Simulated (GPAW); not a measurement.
Crystal: Cd2SeS.

```
Cd Se S
1.0
     4.29765    0.00000    0.00000
    -2.14883    3.72188    0.00000
     0.00000    0.00000    7.00787
Cd Se S
2 1 1
Direct
  0.33333 0.66667 0.00964
  0.00000 0.00000 0.49023
  0.33333 0.66667 0.62575
  0.00000 0.00000 0.12238
```

The cell comes from a database or a generator and needn't be the stable form of this composition.

* Program: GPAW 26.7.0
* Task: relaxation of cell and atoms
* Functional: PBEsol
* Dispersion: D3(BJ)+ATM
* Potentials or basis: PAW data sets generated in the run's folder for this functional
* Cutoff: 600 eV
* Basis: pw
* k mesh: 5 × 5 × 3
* Occupations: fermi-dirac, width 0.05 eV
* Spin: no spin polarisation

At the start: pressure -4.5 GPa; volume 28.02 Å³/atom.

Problem. How do energy, volume and symmetry change on relaxing?

Solution. Over 7 steps the energy falls by 36.4 meV/atom and the volume is 25.58 Å³/atom (-8.7 %); space group P3m1 (No. 156, to 0.05 Å).

The path:
| step | energy change (eV) | largest force (eV/Å) | pressure (GPa) | volume (Å³) |
| --- | --- | --- | --- | --- |
| 1 | 0.0000 | 0.0334 | -4.48 | 112.09 |
| 2 | -0.0251 | 0.0332 | -4.14 | 111.16 |
| 3 | -0.1424 | 0.0894 | 0.69 | 101.37 |
| 4 | -0.1451 | 0.0655 | -0.07 | 102.59 |
| 5 | -0.1453 | 0.0586 | -0.01 | 102.49 |
| 6 | -0.1456 | 0.0237 | 0.08 | 102.30 |
| 7 | -0.1457 | 0.0205 | 0.06 | 102.34 |

Final structure:
```
Cd Se S
1.0
     4.16872    0.00000    0.00000
    -2.08436    3.61022    0.00000
     0.00000    0.00000    6.79970
Cd Se S
2 1 1
Cartesian
  0.0000 2.4068 0.0728
  0.0000 0.0000 3.3242
  0.0000 2.4068 4.2644
  0.0000 0.0000 0.8246
```

Caveat: the real-space grid changes only in steps as the cell moves.

The GPAW run behind this (4 atoms in its input) took 60 s of wall time on one thread of AMD EPYC 9R45 (Zen 5). The host was shared with other jobs, which can slow a run.
